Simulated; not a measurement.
## Cu2O: strain energy, fitted

Cu2O, Pn-3m, a = 4.222 Å. The program: PBEsol, PAW, 420 eV, Γ-centred 8×8×8 mesh on 6 atoms, Gaussian smearing 0.02 eV; no spin polarisation. Series: strain along c alone, the other axes held, atoms fixed by symmetry; x is the strain in per cent. y is the free energy over the unstrained cell, V0 = 12.546 Å³/atom.

| x (%) | y (meV/atom) |
| --- | --- |
| -3.0 | 5.21 |
| -2.0 | 2.30 |
| -1.0 | 0.58 |
| 0.0 | 0.00 |
| 1.0 | 0.58 |
| 2.0 | ? |
| 3.0 | 4.89 |

**Question.** Fit y = c2 x² + c3 x³ to the other rows, turn c2 into a modulus, and predict the missing energy.

**Answer.** Least squares on the rows shown. y = 0.5615 x² − 0.005953 x³. In eV per unit strain² c2 is 5.615; this is C33 with relaxed ions (E = ½ C33 V0 ε²): 2 × 5.615 × 160.2 / (12.546) = 143 GPa. At x = 2.0 the fit asked for gives 2.20 meV/atom. The run gave 2.19 meV/atom, so the fit is 0.01 meV/atom too high, within the rms miss on the fitted rows (0.01 meV/atom).

Cost: 14 of the runs behind this (inputs of 6 atoms) took 10 to 26 s of wall time each (median 24 s), on one thread of Arm Neoverse V1 or Arm Neoverse V2. The hosts were shared, and the program was a development build.
